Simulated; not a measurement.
**Zr2CN: what symmetry allows forces and stress to be**

```yaml
crystal:
  lattice:
    - [1.78514, 0.82675, 5.33055]
    - [-1.41258, 0.92591, 5.19896]
    - [0.27215, -2.00765, 5.30983]
  atoms:
    - { symbol: Zr, position: [0.71007, 0.78640, 0.80845] }
    - { symbol: Zr, position: [0.28993, 0.21360, 0.19155] }
    - { symbol: C, position: [0.00000, 0.00000, 0.00000] }
    - { symbol: N, position: [0.50000, 0.50000, 0.50000] }
```

Level of theory: DFT PBE, scalar-relativistic, plane waves, PAW.

Cutoff 420 eV; k points 14×14×12 on the computed 4-atom cell (Γ-centred); Gaussian smearing, width 0.10 eV; no spin polarisation.

This distorted cell has space group P-1, with 2 operations.

**Question.** Without a calculation: in which directions can each atom feel a force?

**Answer.** A force must be left unchanged by every operation that keeps its atom in place, so it lies in the space that those operations leave fixed. Atoms that the group maps onto each other feel forces of one size.
| atom | site symmetry | operations at the site | equivalent to atom | allowed force (Cartesian) |
| --- | --- | --- | --- | --- |
| Zr1 | 1 | 1 | 1 | any direction |
| Zr2 | 1 | 1 | 1 | any direction |
| C3 | -1 | 2 | 3 | none |
| N4 | -1 | 2 | 4 | none |

That leaves 3 independent force components of 12. A relaxation in this cell that keeps the symmetry moves the atoms in these directions alone.

**Question.** And the stress tensor?

**Answer.** It must be invariant under the point group, which leaves 6 independent components.

**Question.** Do the computed values obey this?

**Answer.** Yes. Forces (eV/Å):
```
Zr1  3.247  0.773 -9.540
Zr2 -3.247 -0.773  9.540
C3   0.000  0.000  0.000
N4   0.000  0.000  0.000
```

Stress (GPa, compression positive, xx yy zz yz xz xy): 30.81 24.90 28.79 -4.83 -24.52 1.61. The program imposes the same operations on density, forces and stress, so this confirms the analysis and is no independent test of the calculation.

Spin polarisation was left out, and a magnetic state may lie lower.

The PBE single point behind this (4 atoms in its input) needed 2.5 min of wall time on one thread (processor not recorded). Command: `dft run input.yaml --threads 1 --pin off --max-ram 1331MiB --backend cpu --events-out ev --progress --plain --runs-dir out`. The program was a development build.
